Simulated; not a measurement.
The system is Yb.

```xyz
2
Lattice="3.8799 0.0000 0.0000 -1.9400 3.3601 0.0000 0.0000 0.0000 6.3859" Properties=species:S:1:pos:R:3 pbc="T T T"
Yb    1.9400    1.1200    4.7894
Yb    0.0000    2.2401    1.5965
```

This isn't the form of Yb at room conditions, which is fcc.

```yaml
Program: an electronic-structure code
Task: relaxation of cell and atoms
Functional: PBEsol
Dispersion: D4
Potentials_or_basis: built-in PAW
Cutoff: "420 eV (not typed: the program's choice for these potentials)"
k_mesh: 8 × 8 × 4
Occupations: fermi-dirac, width 0.05 eV
Spin: collinear spin, ferromagnetic start
Starting_moments: "[1.0, 1.0] μB"
```

At the start: volume 41.63 Å³/atom.

**Question.** How do energy, volume and symmetry change on relaxing?

**Answer.** It ends after 8 steps and the volume is 31.23 Å³/atom (-25.0 %); space group P6_3/mmc (No. 194, to 0.05 Å); moment 0.00 μB per cell.

Step by step:
```csv
step,energy change (eV),largest force (eV/Å),volume (Å³)
1,0.0000,0.0000,83.25
2,-0.1713,0.0000,75.08
3,-0.2959,0.0000,65.24
4,-0.3036,0.0000,61.95
5,-0.3039,0.0000,62.71
6,-0.3012,0.0000,62.71
7,-0.3014,0.0000,62.46
8,-0.3013,0.0000,62.46
```

Final structure:
```
Yb
1.0
     3.53210    0.00000    0.00000
    -1.76605    3.05889    0.00000
     0.00000    0.00000    5.78061
Yb
2
Cartesian
  1.7661 1.0196 4.3355
  0.0000 2.0393 1.4452
```

Caveat: the volume moved by over 15 %; the plane-wave basis is chosen anew once the cell has moved, so the energies of steps on either side of that aren't comparable; pairwise dispersion overbinds metals, which lowers pressure and volume; the PAW data sets come from PBE, with cores solved anew for the run's functional, which leaves a small shift of forces and pressure; the starting moments weren't kept.

Time and hardware: the PBEsol+D4 cell relaxation behind this (2 atoms in its input) took 3.1 min of wall time on 2 threads of Intel Xeon at 2.5 GHz (Skylake/Cascade Lake), with a peak memory of 0.47 GiB. Launch command: `dft run input.yaml --threads 2 --pin off --max-ram 5632MiB --backend cpu --events-out ev --progress --plain --runs-dir out`. The host was shared, and the program was a development build.
